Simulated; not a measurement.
Cs2HfF6, all-electron reference calculation

This is Cs2HfF6, its database cell sheared and its atoms displaced (from COD 1534289).

Full-potential LAPW; functional PBE; scalar relativity, no spin–orbit coupling, point nucleus. k-points 1×1×2 (shift 0.0, 0.0, 0.5 mesh steps), Fermi–Dirac smearing of 0.15 eV. The mesh is coarse, so the numbers hold for this sampling and aren't converged over the zone. In metals such a mesh can move stress, forces and moments by their own size. The run is spin-unpolarised. Labels count atoms in the order given.

```
Hf Cs F
1.0
     6.21144    0.17676   -0.09210
    -2.95264    5.53847    0.10857
    -0.07206    0.05649    4.79669
Hf Cs F
1 2 6
Direct
  0.10725 0.99679 0.40892
  0.43929 0.68020 0.09618
  0.76690 0.33834 0.71503
  0.25366 0.84243 0.62388
  0.26599 0.31412 0.60528
  0.76992 0.84445 0.60984
  0.94974 0.14471 0.20570
  0.44601 0.17679 0.19529
  0.92989 0.67005 0.19409
```

Forces (eV/Å): Hf1 (-0.251, 0.022, -0.573); Cs2 (0.215, -0.229, -0.191); Cs3 (0.032, 0.086, 0.234); F4 (2.067, -1.316, 1.754); F5 (-0.181, -0.678, 0.118); F6 (1.168, 0.597, -0.221); F7 (-2.288, 1.374, -2.150); F8 (-1.154, -1.147, 0.531); F9 (0.391, 1.292, 0.498).

Stress xx yy zz yz xz xy in GPa, positive in compression: 10.24 3.65 6.60 -2.97 6.21 -6.93.

```json
{
 "All-electron free energy E − TS (its zero hangs on the relativistic scheme and nucleus)": "-850417.156 eV",
 "Pressure": "6.83 GPa",
 "Largest force": "3.427 eV/Å"
}
```
